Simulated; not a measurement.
**Ge on a Zr site in ZrSiO4, calculated**

Level of theory: PBEsol, no spin polarisation, scalar-relativistic; plane waves to 420 eV (PAW set soft_2), k-mesh 2×2×2.

The relaxed host crystal (Kohn–Sham gap 4.70 eV):

```xyz
12
Lattice="-3.3081 3.3081 2.9885 3.3081 -3.3081 2.9885 3.3081 3.3081 -2.9885" Properties=species:S:1:pos:R:3 pbc="T T T"
Zr    0.0000    0.0000    0.0000
Zr    0.0000    3.3081    1.4942
Si    0.0000    0.0000    2.9885
Si    3.3081    0.0000    1.4942
O     3.3081    2.0883   -1.0820
O     4.5279    0.0000    0.4123
O     2.0883    0.0000    0.4123
O     0.0000    1.2198    1.9065
O     2.0883    3.3081    1.0820
O     3.3081    1.2198    2.5762
O     3.3081   -1.2198    2.5762
O     1.2198    0.0000    4.0704
```

Supercell of 36 atoms, rows of the matrix [[0,-1,-1],[1,0,1],[-2,-1,0]] times the cell vectors; Ge on a Zr site at (0.000, 0.000, 0.000) in fractions of the cell above. Atoms are relaxed at the host's cell. The cell loses 1 of its 6 Zr, so this is a heavily doped crystal.

Distances from the Ge atom (Å), by shell of the perfect crystal:

| shell | perfect crystal | relaxed, charge 0 |
| --- | --- | --- |
| 4 O | 2.13 | 2.10 |
| 4 O | 2.26 | 2.20 |
| 2 Si | 2.99 | 2.95 |

| charge | gap of the cell on the mesh (eV) | carriers |
| --- | --- | --- |
| 0 | 1.58 | none in the bands |

On this mesh the host's own supercell has a gap of 4.73 eV.

Formation energy of the neutral defect: 8.57 eV, taking atoms from and to the elements' standard states (no corrections for gases), so it belongs to those chemical potentials alone.

Relaxed cell at charge 0:

```
ZrSiO4 Ge_Zr charge 0
1.0
    -6.6162    0.0000    0.0000
     0.0000    6.6162    0.0000
     3.3081   -3.3081   -8.9654
Ge Zr Si O
1 5 6 24
Direct
  0.3333 0.3333 0.6667
  0.6665 0.6665 0.3330
  0.0002 0.0002 0.0004
  0.2507 0.7507 0.5014
  0.5833 0.0833 0.1667
  0.9160 0.4160 0.8319
  0.8333 0.8333 0.6667
  0.1689 0.1689 0.3377
  0.4978 0.4978 0.9956
  0.7502 0.2502 0.5004
  0.0833 0.5833 0.1667
  0.4165 0.9165 0.8329
  0.8939 0.7100 0.7877
  0.2309 0.0491 0.4618
  0.5589 0.3751 0.1179
  0.6237 0.3112 0.6225
  0.9596 0.6437 0.2875
  0.2925 0.9770 0.9539
  0.9988 0.3112 0.6225
  0.3278 0.6437 0.2875
  0.6614 0.9770 0.9539
  0.2309 0.4127 0.4618
  0.5589 0.7428 0.1179
  0.8939 0.0777 0.7877
  0.9567 0.7728 0.5456
  0.2916 0.1077 0.2154
  0.6175 0.4358 0.8715
  0.6897 0.3741 0.3794
  0.0229 0.7070 0.0459
  0.3554 0.0430 0.7109
  0.6897 0.0053 0.3794
  0.0229 0.3388 0.0459
  0.3554 0.6679 0.7109
  0.9238 0.1077 0.2154
  0.2540 0.4358 0.8715
  0.5889 0.7728 0.5456
```

Caveats: semilocal functionals make gaps too small, which shifts levels too; small supercell, so energies and levels can be off by tenths of an eV; the atoms kept the symmetry of the start, so a distorted state could lie lower.

Replacing Zr with Ge is isovalent, so the neutral cell needs no compensating carriers, yet its gap falls from 4.73 to 1.58 eV. The likely cause is an empty Ge 4s–O 2p antibonding state well below the Zr 4d conduction states. Ge(IV) has a much deeper valence s level than Zr(IV), and the long Ge–O contacts do little to push the antibonding combination up. The reduced gap therefore probably reflects a deep acceptor-like state rather than a narrowing of the host's own band gap.

Ge(IV) is also far too small for the site. The nearest oxygens move in only from 2.13 to 2.10 Å, leaving distances well beyond normal Ge–O bonds, presumably because the stiff SiO4 units hold the cage open. This underbonding, together with the loss of strong Zr–O bonding, accounts for the large positive formation energy. Ge would be expected to favour the tetrahedral Si site on grounds of size and bonding, but the calculation doesn't test that preference.

Run times: 4 of the runs behind this (inputs of 12 to 36 atoms) took 3.7 to 19 s of wall time each, on 8 threads of Arm Neoverse V1. Of these: PBEsol single point (36 atoms), 3.7 s; PBEsol relaxation (36 atoms), 17 s; PBEsol cell relaxation (12 atoms), 19 s. Launch command: `dft run input.yaml --threads 8 --pin off --max-ram 16384MiB --backend cpu --events-out ev --progress --plain --runs-dir out`. Each time covers all that its run computed. The machines were shared, and the program was a development build.
